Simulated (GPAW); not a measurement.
# Fe (P6_3/mmc) in GPAW: further runs

Aim: see how the results for Fe move with the level of theory and the settings. Levels: rSCAN+D4, PBE, PBEsol+D4. Tasks: relaxation of cell and atoms, single point.

Program: GPAW 26.7.0. These are calculated values, not measurements. Logs are shortened: lines on timing, memory, paths and dates and some standing lists are left out, and cuts for length are marked. The log counts tension as positive stress, the text compression.

## 1. Starting point

It takes space group P6_3/mmc (No. 194, hexagonal). The conventional cell has a = 2.434 Å, b = 2.434 Å, c = 3.842 Å, α = 90.00°, β = 90.00°, γ = 120.00°. Fe (site symmetry -6m2) has 12 Fe at 2.38 to 2.43 Å as nearest neighbours.

This isn't the form of Fe at room conditions, which is bcc.

## 2. Relaxation of cell and atoms, rSCAN+D4, collinear spin, ferromagnetic start

Input file run.py:

```python
from ase.calculators.mixing import SumCalculator
from ase.filters import FrechetCellFilter
from ase.io import read, write
from ase.optimize import LBFGS
from dftd4.ase import DFTD4
from gpaw import GPAW, PW

atoms = read('Fe.cif')
atoms.set_initial_magnetic_moments([3.0, 3.0])

calc = GPAW(mode=PW(600),
            xc='MGGA_X_RSCAN+MGGA_C_RSCAN',
            kpts={'size': (9, 9, 5), 'gamma': True},
            occupations={'name': 'fermi-dirac', 'width': 0.05},
            nbands=19,
            convergence={'density': 1e-05, 'energy': 1e-05},
            maxiter=150,
            txt='gpaw.txt')
atoms.calc = SumCalculator([calc, DFTD4(method='rscan')])
opt = LBFGS(FrechetCellFilter(atoms), trajectory='relax.traj', logfile='-')
done = opt.run(fmax=0.02, steps=60)
calc.write('gs.gpw')
write('result.traj', atoms)
print('Converged:', done)
print('Cell:', atoms.cell.cellpar().round(4))
print('Volume:', round(atoms.get_volume(), 4))
print(atoms.get_scaled_positions().round(5))
```

Input file Fe.cif:

```cif
data_Fe
_cell_length_a 2.43415759
_cell_length_b 2.43415759
_cell_length_c 3.84193447
_cell_angle_alpha 90.00000000
_cell_angle_beta 90.00000000
_cell_angle_gamma 120.00000000
_space_group_name_H-M_alt 'P1'
_space_group_name_Hall 'P 1'
_space_group_IT_number 1
loop_
_space_group_symop_operation_xyz
'x,y,z'
loop_
_atom_site_label
_atom_site_type_symbol
_atom_site_symmetry_multiplicity
_atom_site_Wyckoff_symbol
_atom_site_fract_x
_atom_site_fract_y
_atom_site_fract_z
_atom_site_occupancy
Fe1 Fe 1 a 0.6666666667 0.3333333333 0.7500000000 1
Fe2 Fe 1 a 0.3333333333 0.6666666667 0.2500000000 1
```

Potentials or basis: GPAW PAW data sets (gpaw-data 1.2.1), pw.

Launch:

```console
$ OMP_NUM_THREADS=1 python run.py
```

gpaw.txt:

```text
__  _  _
 | _ |_)|_||  |
 |__||  | ||/\| - 26.7.0

Input parameters:
  mode=PW(ecut=600.0),
  convergence={'density': 1e-05, 'energy': 1e-05},
  kpts=MonkhorstPack(size=(9, 9, 5), gamma=True),
  maxiter=150,
  nbands=19,
  occupations=Occupations(name='fermi-dirac', width=0.05),
  xc=XC(name='MGGA_X_RSCAN+MGGA_C_RSCAN')

Diagonalizing LCAO Hamiltonian
Converting LCAO to pw mode

          Fe

        Fe

Atoms  # Å, Bohr magnetons
|   | symbol |         x |        y |        z |    initial magnetic moments |
|---|--------|-----------|----------|----------|-----------------------------|
| 0 |     Fe |  1.217079 | 0.702681 | 2.881451 | ( 0.0000,  0.0000,  3.0000) |
| 1 |     Fe | -0.000000 | 1.405362 | 0.960484 | ( 0.0000,  0.0000,  3.0000) |

Unit cell  # Å
| periodic |         x |        y |        z |  lengths |     angles |
|----------|-----------|----------|----------|----------|------------|
|      yes |  2.434158 | 0.000000 | 0.000000 | 2.434158 |  90.000000 |
|      yes | -1.217079 | 2.108042 | 0.000000 | 2.434158 |  90.000000 |
|      yes |  0.000000 | 0.000000 | 3.841934 | 3.841934 | 120.000000 |

Number of symmetries: 12
Symmetry operations  # r_c * U_cc + t_c -> r_c
|    | kind |            matrix            |
|----|------|------------------------------|
|  0 |  σ   |  1, 1, 0,  0,-1, 0,  0, 0, 1 |
|  1 |  S6  |  1, 1, 0, -1, 0, 0,  0, 0,-1 |
|  2 |  E   |  1, 0, 0,  0, 1, 0,  0, 0, 1 |
|  3 |  C2  |  1, 0, 0, -1,-1, 0,  0, 0,-1 |
|  4 |  C2  |  0, 1, 0,  1, 0, 0,  0, 0,-1 |
|  5 |  C3  |  0, 1, 0, -1,-1, 0,  0, 0, 1 |
|  6 |  S6  |  0,-1, 0,  1, 1, 0,  0, 0,-1 |
|  7 |  σ   |  0,-1, 0, -1, 0, 0,  0, 0, 1 |
[... 180 lines left out ...]
No gap
No difference between direct/indirect transitions

Stress tensor  # eV/Ang^3
|         x |         y |         z |
|-----------|-----------|-----------|
| -0.294476 |  0.000000 |  0.000000 |
|  0.000000 | -0.294476 | -0.000000 |
|  0.000000 | -0.000000 | -0.467884 |

Forces  # eV/Ang
|       x |        y |        z |
|---------|----------|----------|
| 0.00000 |  0.00000 |  0.00001 |  # Fe   0
| 0.00000 | -0.00000 | -0.00001 |  # Fe   1

Interpolating wave functions to new cell

          Fe

        Fe

Atoms  # Å, Bohr magnetons
|   | symbol |         x |        y |        z |    initial magnetic moments |
|---|--------|-----------|----------|----------|-----------------------------|
| 0 |     Fe |  1.241257 | 0.716640 | 2.974793 | ( 0.0000,  0.0000,  2.5585) |
| 1 |     Fe | -0.000000 | 1.433280 | 0.991598 | ( 0.0000,  0.0000,  2.5585) |

Unit cell  # Å
| periodic |         x |         y |         z |  lengths |     angles |
|----------|-----------|-----------|-----------|----------|------------|
|      yes |  2.482513 | -0.000000 | -0.000000 | 2.482513 |  90.000000 |
|      yes | -1.241257 |  2.149919 |  0.000000 | 2.482513 |  90.000000 |
|      yes | -0.000000 |  0.000000 |  3.966391 | 3.966391 | 120.000000 |

Number of symmetries: 12
Symmetry operations  # r_c * U_cc + t_c -> r_c
|    | kind |            matrix            |
|----|------|------------------------------|
|  0 |  σ   |  1, 1, 0,  0,-1, 0,  0, 0, 1 |
|  1 |  S6  |  1, 1, 0, -1, 0, 0,  0, 0,-1 |
|  2 |  E   |  1, 0, 0,  0, 1, 0,  0, 0, 1 |
|  3 |  C2  |  1, 0, 0, -1,-1, 0,  0, 0,-1 |
|  4 |  C2  |  0, 1, 0,  1, 0, 0,  0, 0,-1 |
|  5 |  C3  |  0, 1, 0, -1,-1, 0,  0, 0, 1 |
|  6 |  S6  |  0,-1, 0,  1, 1, 0,  0, 0,-1 |
|  7 |  σ   |  0,-1, 0, -1, 0, 0,  0, 0, 1 |
|  8 |  σ   | -1, 0, 0,  1, 1, 0,  0, 0, 1 |
|  9 |  i   | -1, 0, 0,  0,-1, 0,  0, 0,-1 |
| 10 |  C3  | -1,-1, 0,  1, 0, 0,  0, 0, 1 |
| 11 |  C2  | -1,-1, 0,  0, 1, 0,  0, 0,-1 |
[... 99 lines left out ...]
xc functional:
  name: MGGA_X_RSCAN+MGGA_C_RSCAN with 2 nearest neighbor stencil

convergence criteria:
- Maximum integral of absolute [dens]ity change: 1e-05 electrons / valence electron
- Maximum [total energy] change in last 3 cyles: 1e-05 eV / valence electron
- Maximum integral of absolute [eigenst]ate change: 4e-08 eV^2 / valence electron
maximum number of iterations: 150

SCF iterations
[... 38 lines left out ...]
|iter:  16| |  -40.524304c| -8.02c| -4.67 |  +5.5216|
|iter:  17| |  -40.524305c| -8.30c| -4.96 |  +5.5216|
|iter:  18| |  -40.524305c| -8.86c| -5.41c|  +5.5216|

Converged in 18 steps
Energy contributions relative to reference atoms: (reference = -69238.909200)
[... 276 lines left out ...]
No gap
No difference between direct/indirect transitions

Stress tensor  # eV/Ang^3
|         x |         y |         z |
|-----------|-----------|-----------|
| -0.005422 |  0.000000 |  0.000000 |
|  0.000000 | -0.005422 |  0.000000 |
|  0.000000 |  0.000000 | -0.041229 |

Forces  # eV/Ang
|        x |       y |        z |
|----------|---------|----------|
|  0.00000 | 0.00000 |  0.00006 |  # Fe   0
| -0.00000 | 0.00000 | -0.00006 |  # Fe   1

Interpolating wave functions to new cell

          Fe

        Fe

Atoms  # Å, Bohr magnetons
|   | symbol |         x |        y |        z |    initial magnetic moments |
|---|--------|-----------|----------|----------|-----------------------------|
| 0 |     Fe |  1.283913 | 0.741267 | 3.247138 | ( 0.0000,  0.0000,  2.9249) |
| 1 |     Fe | -0.000000 | 1.482534 | 1.082384 | ( 0.0000,  0.0000,  2.9249) |

Unit cell  # Å
| periodic |         x |        y |        z |  lengths |     angles |
|----------|-----------|----------|----------|----------|------------|
|      yes |  2.567825 | 0.000000 | 0.000000 | 2.567825 |  90.000000 |
|      yes | -1.283913 | 2.223802 | 0.000000 | 2.567825 |  90.000000 |
|      yes |  0.000000 | 0.000000 | 4.329523 | 4.329523 | 120.000000 |
[... 438 lines left out ...]
          Fe

        Fe

Atoms  # Å, Bohr magnetons
|   | symbol |         x |        y |        z |    initial magnetic moments |
|---|--------|-----------|----------|----------|-----------------------------|
| 0 |     Fe |  1.263250 | 0.729338 | 3.291109 | ( 0.0000,  0.0000,  2.9351) |
| 1 |     Fe | -0.000000 | 1.458676 | 1.097007 | ( 0.0000,  0.0000,  2.9351) |

Unit cell  # Å
| periodic |         x |        y |         z |  lengths |     angles |
|----------|-----------|----------|-----------|----------|------------|
|      yes |  2.526501 | 0.000000 |  0.000000 | 2.526501 |  90.000000 |
|      yes | -1.263250 | 2.188014 | -0.000000 | 2.526501 |  90.000000 |
|      yes |  0.000000 | 0.000000 |  4.388116 | 4.388116 | 120.000000 |

Number of symmetries: 12
Symmetry operations  # r_c * U_cc + t_c -> r_c
|    | kind |            matrix            |
|----|------|------------------------------|
|  0 |  σ   |  1, 1, 0,  0,-1, 0,  0, 0, 1 |
|  1 |  S6  |  1, 1, 0, -1, 0, 0,  0, 0,-1 |
|  2 |  E   |  1, 0, 0,  0, 1, 0,  0, 0, 1 |
|  3 |  C2  |  1, 0, 0, -1,-1, 0,  0, 0,-1 |
|  4 |  C2  |  0, 1, 0,  1, 0, 0,  0, 0,-1 |
|  5 |  C3  |  0, 1, 0, -1,-1, 0,  0, 0, 1 |
|  6 |  S6  |  0,-1, 0,  1, 1, 0,  0, 0,-1 |
|  7 |  σ   |  0,-1, 0, -1, 0, 0,  0, 0, 1 |
|  8 |  σ   | -1, 0, 0,  1, 1, 0,  0, 0, 1 |
|  9 |  i   | -1, 0, 0,  0,-1, 0,  0, 0,-1 |
| 10 |  C3  | -1,-1, 0,  1, 0, 0,  0, 0, 1 |
| 11 |  C2  | -1,-1, 0,  0, 1, 0,  0, 0,-1 |
[... 421 lines left out ...]
          Fe

        Fe

Atoms  # Å, Bohr magnetons
|   | symbol |         x |        y |        z |    initial magnetic moments |
|---|--------|-----------|----------|----------|-----------------------------|
| 0 |     Fe |  1.267779 | 0.731952 | 3.279394 | ( 0.0000,  0.0000,  2.8721) |
| 1 |     Fe | -0.000000 | 1.463905 | 1.093120 | ( 0.0000,  0.0000,  2.8721) |

Unit cell  # Å
| periodic |         x |        y |         z |  lengths |     angles |
|----------|-----------|----------|-----------|----------|------------|
|      yes |  2.535558 | 0.000000 |  0.000000 | 2.535558 |  90.000000 |
|      yes | -1.267779 | 2.195857 | -0.000000 | 2.535558 |  90.000000 |
|      yes |  0.000000 | 0.000000 |  4.372513 | 4.372513 | 120.000000 |

Number of symmetries: 12
Symmetry operations  # r_c * U_cc + t_c -> r_c
|    | kind |            matrix            |
|----|------|------------------------------|
|  0 |  σ   |  1, 1, 0,  0,-1, 0,  0, 0, 1 |
|  1 |  S6  |  1, 1, 0, -1, 0, 0,  0, 0,-1 |
|  2 |  E   |  1, 0, 0,  0, 1, 0,  0, 0, 1 |
|  3 |  C2  |  1, 0, 0, -1,-1, 0,  0, 0,-1 |
|  4 |  C2  |  0, 1, 0,  1, 0, 0,  0, 0,-1 |
|  5 |  C3  |  0, 1, 0, -1,-1, 0,  0, 0, 1 |
|  6 |  S6  |  0,-1, 0,  1, 1, 0,  0, 0,-1 |
|  7 |  σ   |  0,-1, 0, -1, 0, 0,  0, 0, 1 |
|  8 |  σ   | -1, 0, 0,  1, 1, 0,  0, 0, 1 |
|  9 |  i   | -1, 0, 0,  0,-1, 0,  0, 0,-1 |
| 10 |  C3  | -1,-1, 0,  1, 0, 0,  0, 0, 1 |
| 11 |  C2  | -1,-1, 0,  0, 1, 0,  0, 0,-1 |
[... 179 lines left out ...]
Stress tensor  # eV/Ang^3
|         x |         y |         z |
|-----------|-----------|-----------|
| -0.010298 |  0.000000 | -0.000000 |
|  0.000000 | -0.010298 |  0.000000 |
| -0.000000 |  0.000000 | -0.010535 |

Forces  # eV/Ang
|        x |        y |        z |
|----------|----------|----------|
| -0.00000 |  0.00000 | -0.00014 |  # Fe   0
|  0.00000 | -0.00000 |  0.00014 |  # Fe   1

# Writing to gs.gpw (mode='')
```

It took 13 min on 1 thread of Arm Neoverse V2, shared host; peak memory 0.69 GiB.

What came out:

| Item | Value |
| --- | --- |
| Free energy | -40.8627 eV |
| Relaxed volume | 12.17 Å³/atom |
| Relaxed cell | a = 2.536 Å, b = 2.536 Å, c = 4.373 Å, α = 90.00°, β = 90.00°, γ = 120.00° |
| Space group after relaxing (to 0.05 Å) | P6_3/mmc (No. 194) |
| Energy gained by relaxing | 364.4 meV/atom |
| Ionic steps | 9 |
| Pressure after relaxing | 0.0 GPa |
| Band gap on the k mesh | none (metal or under the smearing width) |
| Net moment | 5.58 μB per cell |
| Site moments | Fe +2.87 μB |
| Dispersion energy per atom | -0.141 eV |

The path:
| step | energy change (eV) | largest force (eV/Å) | pressure (GPa) | volume (Å³) |
| --- | --- | --- | --- | --- |
| 1 | 0.0000 | 0.0000 | 54.02 | 19.71 |
| 2 | -0.3962 | 0.0001 | 28.81 | 21.17 |
| 3 | -0.6911 | 0.0001 | 5.68 | 23.52 |
| 4 | -0.7191 | 0.0001 | 1.11 | 24.35 |
| 5 | -0.7232 | 0.0001 | -1.18 | 24.72 |
| 6 | -0.7240 | 0.0001 | -1.15 | 24.70 |
| 7 | -0.7280 | 0.0004 | 0.41 | 24.26 |
| 8 | -0.7287 | 0.0001 | -0.21 | 24.39 |
| 9 | -0.7288 | 0.0001 | -0.01 | 24.34 |

Final structure:
```
Fe
1.0
     2.53556    0.00000    0.00000
    -1.26778    2.19586    0.00000
     0.00000    0.00000    4.37251
Fe
2
Direct
  0.66667 0.33333 0.75000
  0.33333 0.66667 0.25000
```

Caveat: each step starts from the last one's moments, so a moment once lost doesn't come back; the real-space grid changes only in steps as the cell moves; the volume moved by over 15 % at a fixed basis, so the end points are rough; the PAW data sets were made with another functional, which shifts forces and pressure a little; pairwise dispersion overbinds metals, which lowers pressure and volume.

## 3. Single point, PBE, collinear spin, ferromagnetic start

Input file run.py:

```python
from ase.dft.bandgap import bandgap
from ase.io import read, write
from ase.units import GPa
from gpaw import GPAW, PW

atoms = read('Fe.cif')
atoms.set_initial_magnetic_moments([3.0, 3.0])

calc = GPAW(mode=PW(340),
            xc='PBE',
            kpts={'size': (9, 9, 5), 'gamma': True},
            occupations={'name': 'fermi-dirac', 'width': 0.05},
            nbands=19,
            convergence={'density': 1e-05, 'energy': 1e-05},
            maxiter=80,
            txt='gpaw.txt')
atoms.calc = calc
energy = atoms.get_potential_energy()
forces = atoms.get_forces()
stress = atoms.get_stress()
calc.write('gs.gpw')
write('result.traj', atoms)
print(f'Energy: {energy:.6f} eV')
print('Forces (eV/A):')
print(forces.round(4))
print('Stress (GPa):', (stress / GPa).round(3))
print('Moments:', calc.get_magnetic_moments().round(3))
print('Fermi level:', round(calc.get_fermi_level(), 4), 'eV')
print(f'Gap: {bandgap(calc)[0]:.4f} eV, direct: {bandgap(calc, direct=True)[0]:.4f} eV')
```

Input file Fe.cif:

```cif
data_Fe
_cell_length_a 2.43415759
_cell_length_b 2.43415759
_cell_length_c 3.84193447
_cell_angle_alpha 90.00000000
_cell_angle_beta 90.00000000
_cell_angle_gamma 120.00000000
_space_group_name_H-M_alt 'P6_3/mmc'
_space_group_name_Hall '-P 6c 2c'
_space_group_IT_number 194
loop_
_space_group_symop_operation_xyz
'x,y,z'
'-x,-y,-z'
'x-y,x,z+1/2'
'-x+y,-x,-z+1/2'
'-y,x-y,z'
'y,-x+y,-z'
'-x,-y,z+1/2'
'x,y,-z+1/2'
'-x+y,-x,z'
'x-y,x,-z'
'y,-x+y,z+1/2'
'-y,x-y,-z+1/2'
'-y,-x,-z+1/2'
'y,x,z+1/2'
'-x,-x+y,-z'
'x,x-y,z'
'-x+y,y,-z+1/2'
'x-y,-y,z+1/2'
'y,x,-z'
'-y,-x,z'
'x,x-y,-z+1/2'
'-x,-x+y,z+1/2'
'x-y,-y,-z'
'-x+y,y,z'
loop_
_atom_site_label
_atom_site_type_symbol
_atom_site_symmetry_multiplicity
_atom_site_Wyckoff_symbol
_atom_site_fract_x
_atom_site_fract_y
_atom_site_fract_z
_atom_site_occupancy
Fe1 Fe 2 c 0.6666666667 0.3333333333 0.7500000000 1
```

Potentials or basis: GPAW PAW data sets (gpaw-data 1.2.1), pw.

Launch:

```console
$ OMP_NUM_THREADS=1 python run.py
```

It took 19 s on 1 thread of Intel Xeon Platinum 8488C (Sapphire Rapids), shared host; peak memory 0.14 GiB.

The run converged, but some of its settings lie outside the range that counts as converged, so its numbers aren't taken as properties of the crystal.

What came out:

```yaml
Free_energy: -17.4522 eV
Pressure: 9.4 GPa
Band_gap_on_the_k_mesh: none (metal or under the smearing width)
Net_moment: 0.00 μB per cell
```

Caveat: the cutoff is short for stress and forces, so pressures can be off by a GPa or more; the starting moments collapsed, and a magnetic state may lie lower.

## 4. Relaxation of cell and atoms, PBEsol+D4, collinear spin, ferromagnetic start

Input file run.py:

```python
from ase.calculators.mixing import SumCalculator
from ase.filters import FrechetCellFilter
from ase.io import write
from ase.optimize import LBFGS
from ase.spacegroup import crystal
from dftd4.ase import DFTD4
from gpaw import GPAW, PW, setup_paths

setup_paths.insert(0, '.')

# Fe 2c
atoms = crystal(['Fe'],
                basis=[[0.6666666667, 0.3333333333, 0.75]],
                spacegroup=194, setting=1,  # P6_3/mmc
                cellpar=[2.43415759, 2.43415759, 3.84193447, 90.0, 90.0, 120.0],
                primitive_cell=True)
atoms.set_initial_magnetic_moments([3.0, 3.0])

calc = GPAW(mode=PW(600),
            xc='PBEsol',
            kpts={'size': (9, 9, 5), 'gamma': True},
            occupations={'name': 'fermi-dirac', 'width': 0.05},
            nbands=19,
            convergence={'density': 1e-05, 'energy': 1e-05},
            maxiter=150,
            txt='gpaw.txt')
atoms.calc = SumCalculator([calc, DFTD4(method='pbesol')])
opt = LBFGS(FrechetCellFilter(atoms), trajectory='relax.traj', logfile='-')
done = opt.run(fmax=0.05, steps=40)
calc.write('gs.gpw')
write('result.traj', atoms)
print('Converged:', done)
print('Cell:', atoms.cell.cellpar().round(4))
print('Volume:', round(atoms.get_volume(), 4))
print(atoms.get_scaled_positions().round(5))
```

Potentials or basis: PAW data sets generated in the run's folder for this functional, pw.

Launch:

```console
$ gpaw-setup -f PBEsol Fe
$ OMP_NUM_THREADS=1 python run.py
```

Run time: 53 s. Hardware: 1 thread of Intel Xeon Platinum 8488C (Sapphire Rapids), shared host; peak memory 0.21 GiB.

It converged, with:

| Property | Result |
| --- | --- |
| Free energy | -19.8737 eV |
| Relaxed volume | 9.83 Å³/atom |
| Relaxed cell | a = 2.429 Å, b = 2.429 Å, c = 3.845 Å, α = 90.00°, β = 90.00°, γ = 120.00° |
| Space group after relaxing (to 0.05 Å) | P6_3/mmc (No. 194) |
| Energy gained by relaxing | 0.2 meV/atom |
| Ionic steps | 3 |
| Pressure after relaxing | 0.2 GPa |
| Band gap on the k mesh | none (metal or under the smearing width) |
| Net moment | 0.00 μB per cell |
| Dispersion energy per atom | -0.232 eV |

Stress tensor (GPa, compression positive):
```
0.08 0.00 0.00
0.00 0.08 0.00
0.00 0.00 0.42
```

Step by step:
| step | energy change (eV) | largest force (eV/Å) | pressure (GPa) | volume (Å³) |
| --- | --- | --- | --- | --- |
| 1 | 0.0000 | 0.0000 | -0.80 | 19.71 |
| 2 | -0.0002 | 0.0000 | -0.47 | 19.69 |
| 3 | -0.0003 | 0.0000 | 0.19 | 19.65 |

Final structure:
```
Fe
1.0
     2.42934    0.00000    0.00000
    -1.21467    2.10387    0.00000
     0.00000    0.00000    3.84524
Fe
2
Direct
  0.66667 0.33333 0.75000
  0.33333 0.66667 0.25000
```

Levels at points of the mesh, in eV from the Fermi level:
Spin up:
| k point | band 6 | band 7 | band 8 | band 9 | band 10 | band 11 |
| --- | --- | --- | --- | --- | --- | --- |
| (0.00, 0.00, 0.00) | -1.32 | -1.32 | -0.94 | -0.94 | 0.34 | 0.72 |
Spin down:
| k point | band 5 | band 6 | band 7 | band 8 | band 9 | band 10 | band 11 | band 12 |
| --- | --- | --- | --- | --- | --- | --- | --- | --- |
| (0.00, 0.00, 0.00) | -1.68 | -1.32 | -1.32 | -0.94 | -0.94 | 0.34 | 0.72 | 0.72 |

Caveat: each step starts from the last one's moments, so a moment once lost doesn't come back; the starting moments collapsed, and a magnetic state may lie lower; the real-space grid changes only in steps as the cell moves; pairwise dispersion overbinds metals, which lowers pressure and volume.
